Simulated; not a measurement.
## GaNi: projected DOS by orbital

```
CELL_PARAMETERS angstrom
2.88600 0.00000 0.00000
0.00000 2.88600 0.00000
0.00000 0.00000 2.88600
ATOMIC_POSITIONS crystal
Ga 0.00000 0.00000 0.00000
Ni 0.50000 0.50000 0.50000
```

Atom numbers follow the list: Ga1, Ni2.

The cell comes from COD entry 1523760, which wasn't checked; take it as a given geometry.

Spin polarisation is left out, and whether a magnetic state lies lower isn't shown here.

These are results of DFT, PBE, all-electron LAPW, scalar-relativistic, not measurements.

Settings: a Γ-centred 11×11×11 k mesh, Fermi–Dirac smearing of 0.05 eV, basis error target 1 meV/atom, no spin polarisation.

States per eV for one atom of each kind, in 0.4 eV bins named by their centres, from the Fermi level, projected on a minimal set of Löwdin-orthogonalised atomic shells; orbitals are real harmonics on the Cartesian axes, equal curves share a column, and empty bins are left out, as is all above 4.4 eV, near the top of the computed bands.

Ni2 3d:

```
# E all dz2=dx2-y2 dxz=dyz=dxy
-9.5 0.01 0.00 0.00
-9.1 0.01 0.00 0.00
-8.7 0.01 0.00 0.00
-8.3 0.02 0.00 0.01
-7.9 0.03 0.00 0.01
-7.5 0.05 0.00 0.02
-7.1 0.06 0.00 0.02
-6.7 0.09 0.00 0.03
-6.3 0.12 0.01 0.04
-5.9 0.10 0.01 0.03
-5.5 0.10 0.02 0.02
-5.1 0.12 0.03 0.02
-4.7 0.16 0.04 0.03
-4.3 0.42 0.07 0.10
-3.9 0.82 0.09 0.22
-3.5 0.77 0.12 0.17
-3.1 1.39 0.37 0.22
-2.7 2.20 0.84 0.17
-2.3 3.07 0.86 0.45
-1.9 4.80 0.45 1.30
-1.5 4.89 0.45 1.33
-1.1 0.74 0.23 0.09
-0.7 0.98 0.41 0.05
-0.3 1.06 0.43 0.07
0.1 0.51 0.17 0.06
0.5 0.32 0.10 0.04
0.9 0.18 0.06 0.02
1.3 0.11 0.03 0.02
1.7 0.19 0.02 0.05
2.1 0.23 0.02 0.06
2.5 0.17 0.02 0.05
2.9 0.14 0.02 0.03
3.3 0.13 0.02 0.03
3.7 0.10 0.02 0.02
4.1 0.08 0.01 0.02
```

Ga1 4p:

```
# E all pz=px=py
-11.9 0.01 0.00
-11.5 0.03 0.01
-11.1 0.05 0.02
-10.7 0.06 0.02
-10.3 0.07 0.02
-9.9 0.09 0.03
-9.5 0.10 0.03
-9.1 0.11 0.04
-8.7 0.12 0.04
-8.3 0.15 0.05
-7.9 0.15 0.05
-7.5 0.14 0.05
-7.1 0.13 0.04
-6.7 0.12 0.04
-6.3 0.16 0.05
-5.9 0.17 0.06
-5.5 0.19 0.06
-5.1 0.22 0.07
-4.7 0.27 0.09
-4.3 0.49 0.16
-3.9 0.64 0.21
-3.5 0.45 0.15
-3.1 0.62 0.21
-2.7 0.26 0.09
-2.3 0.15 0.05
-1.9 0.21 0.07
-1.5 0.15 0.05
-1.1 0.08 0.03
-0.7 0.15 0.05
-0.3 0.28 0.09
0.1 0.25 0.08
0.5 0.23 0.08
0.9 0.19 0.06
1.3 0.15 0.05
1.7 0.15 0.05
2.1 0.22 0.07
2.5 0.21 0.07
2.9 0.22 0.07
3.3 0.27 0.09
3.7 0.29 0.10
4.1 0.29 0.10
```

Ga1 4s:

```
# E all
-11.9 0.03
-11.5 0.05
-11.1 0.06
-10.7 0.08
-10.3 0.09
-9.9 0.10
-9.5 0.12
-9.1 0.14
-8.7 0.16
-8.3 0.25
-7.9 0.23
-7.5 0.21
-7.1 0.19
-6.7 0.18
-6.3 0.18
-5.9 0.11
-5.5 0.08
-5.1 0.06
-4.7 0.06
-4.3 0.07
-3.9 0.07
-3.5 0.05
-3.1 0.02
-1.9 0.01
-1.5 0.01
-0.7 0.01
-0.3 0.05
0.1 0.06
0.5 0.08
0.9 0.05
1.3 0.05
1.7 0.17
2.1 0.27
2.5 0.23
2.9 0.18
3.3 0.17
3.7 0.14
4.1 0.12
```

Ni2 4s:

```
# E all
-11.9 0.03
-11.5 0.04
-11.1 0.05
-10.7 0.05
-10.3 0.05
-9.9 0.05
-9.5 0.05
-9.1 0.04
-8.7 0.04
-8.3 0.04
-7.9 0.03
-7.5 0.02
-7.1 0.02
-6.7 0.01
-6.3 0.02
-5.9 0.03
-5.5 0.03
-5.1 0.04
-4.7 0.05
-4.3 0.07
-3.9 0.06
-3.5 0.01
-3.1 0.01
-2.7 0.01
-2.3 0.04
-1.9 0.05
-1.5 0.03
-1.1 0.01
-0.7 0.03
-0.3 0.04
0.1 0.03
0.5 0.02
0.9 0.01
1.3 0.01
1.7 0.02
2.1 0.06
2.5 0.08
2.9 0.13
3.3 0.15
3.7 0.14
4.1 0.13
```

Run time: the run behind this (2 atoms in its input) took 46 s of wall time on one thread (processor not recorded). The program was a development build.
